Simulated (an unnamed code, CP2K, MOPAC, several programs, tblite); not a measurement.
Energy against volume for a 7-atom cell of K2PtH4 (I4/mmm) from a materials database, at fixed shape and fractional coordinates, computed by several methods (PBE and r2SCAN, where shown, with plane waves in the unnamed code); the cell shown is that of r2SCAN. With free coordinates or axes held, a curve is too stiff, and on another method's shape its minimum isn't the method's own volume. It is tetragonal, I4/mmm (No. 139); a = 5.746 Å, c = 7.704 Å in the conventional setting, 18.17 Å³ an atom. K is surrounded by 8 H at 2.83 Å; H is surrounded by 1 Pt at 1.65 Å and 4 K at 2.83 Å; Pt is surrounded by 4 H at 1.65 Å. Spin-unpolarised throughout; all numbers are computed. Energies count from each curve's lowest point; fits are third-order Birch-Murnaghan.

Space group I4/mmm (No. 139). a = 5.746 Å, b = 5.746 Å, c = 7.704 Å, α = 90.00°, β = 90.00°, γ = 90.00°
```csv
atom,site,symmetry,x,y,z
K,4d,-4m2,0.5000,0.0000,0.2500
H,8h,m.2m,0.2971,0.7029,0.5000
Pt,2a,4/mmm,0.0000,0.0000,0.0000
```

Q: PBE, on the shape of its own relaxed cell, gives
```
V (Å³/atom)  E (meV/atom)
     17.795          8.51
     18.363          2.05
     18.931          0.00
     19.499          1.75
     20.067          6.76
```
What equilibrium volume and bulk modulus follow?

A: V₀ = 18.94 Å³ an atom and B₀ = 36 GPa.

GFN2-xTB (tblite), on the shape of the cell shown, as a cluster of 112 atoms at the zone centre:
```tsv
V (Å³/atom)	E (meV/atom)
15.989	0.00
17.079	13.55
18.169	37.68
19.259	69.49
20.349	107.76
```
This method gives a far smaller gap than DFT in a full basis, or none.
The lowest point is an end point, so the minimum isn't bracketed.

Q: PBE/SZV (CP2K), on the shape of the cell shown, gives

| V (Å³/atom) | E (meV/atom) |
| --- | --- |
| 15.989 | 49.77 |
| 17.079 | 12.26 |
| 18.169 | 0.00 |
| 19.259 | 6.27 |
| 20.349 | 26.16 |

What equilibrium volume and bulk modulus follow?

A: V₀ = 18.29 Å³ an atom and B₀ = 44 GPa.

Q: light PBE (260 eV, its own mesh), on the shape of the cell shown, gives
```
V (Å³/atom)  E (meV/atom)
     16.716         29.12
     17.442         11.86
     18.169          2.39
     18.896          0.00
     19.623          4.82
     20.349         13.11
```
What equilibrium volume and bulk modulus follow?

A: V₀ = 18.76 Å³ an atom and B₀ = 35 GPa.

PM7 (MOPAC), on the shape of the cell shown, as a cluster of 112 atoms at the zone centre:
```csv
V (Å³/atom),E (meV/atom)
15.989,645.46
17.079,386.69
18.169,203.45
19.259,79.17
20.349,0.00
```
The lowest point is an end point, so the minimum isn't bracketed.

No spin-orbit coupling is included; it can move band edges with weight on the heavy atoms by tenths of an eV.

Wall-clock times: PBE single point in the unnamed code (11 runs, 7 atoms), 0.52 to 2.8 s each on 2 threads. They ran on Arm Neoverse V1. The times give a sense of scale. The hosts were shared, and the unnamed code was a development build.
